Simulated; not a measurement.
Stress against strain in MoS2

```xyz
3
Lattice="1.5815 0.9131 6.1233 -1.5815 0.9131 6.1233 0.0000 -1.8262 6.1233" Properties=species:S:1:pos:R:3 pbc="T T T"
Mo    0.0000    0.0000    0.0000
S     0.0000    0.0000   13.7481
S     0.0000    0.0000   10.7446
```

Atom numbers follow the list: Mo1, S2, S3.

The cell comes from COD entry 9007661, which wasn't checked; take it as a given geometry.

Method: DFT, PBE, all-electron LAPW, scalar-relativistic.

Numerical set-up: a Γ-centred 13×13×13 k mesh, Fermi–Dirac smearing of 0.05 eV, basis error target 0.5 meV/atom, no spin polarisation.

The strain is applied along the Cartesian axes of the cell as listed (γ is the engineering shear, twice εxy = εyz = εzx). Fractional coordinates are held (clamped ions).

σ is the change of stress from the unstrained cell, whose pressure is 9.29 GPa (positive in compression); in σ tension is positive, so slopes are stress–strain coefficients at that pressure.

Only quantities that a quadratic follows smoothly over the whole series are listed; rougher ones are left out.

```
      γ  σxy (GPa)  σyz (GPa)
-0.0300      -2.85      -4.76
 0.0000       0.00       0.00
 0.0100       0.90       1.53
 0.0200       1.78       3.04
```

Q: Fit the series and read off the stiffness at zero strain.

A: Least-squares fits y = p0 + p1 x + p2 x² to the rows give σxy (GPa): p1 = 91.4, p2 = -120; σyz (GPa): p1 = 155, p2 = -130.

Q: One run, at γ = -0.0100, is withheld. Predict its row.

A: The fits give -0.93, -1.56; the run gave -0.93, -1.56.

Time and hardware: 5 timed runs behind this (inputs of 3 atoms) needed 2.3 to 12 min of wall time each (median 8.4 min), on one thread of Intel Xeon 6975P-C (Granite Rapids) or Intel Xeon Platinum 8488C (Sapphire Rapids). Launch command: `dft run input.yaml --threads 1 --pin off --max-ram 4096MiB --backend cpu --events-out ev --progress --plain --runs-dir out`. The hosts were shared, and the program was a development build.
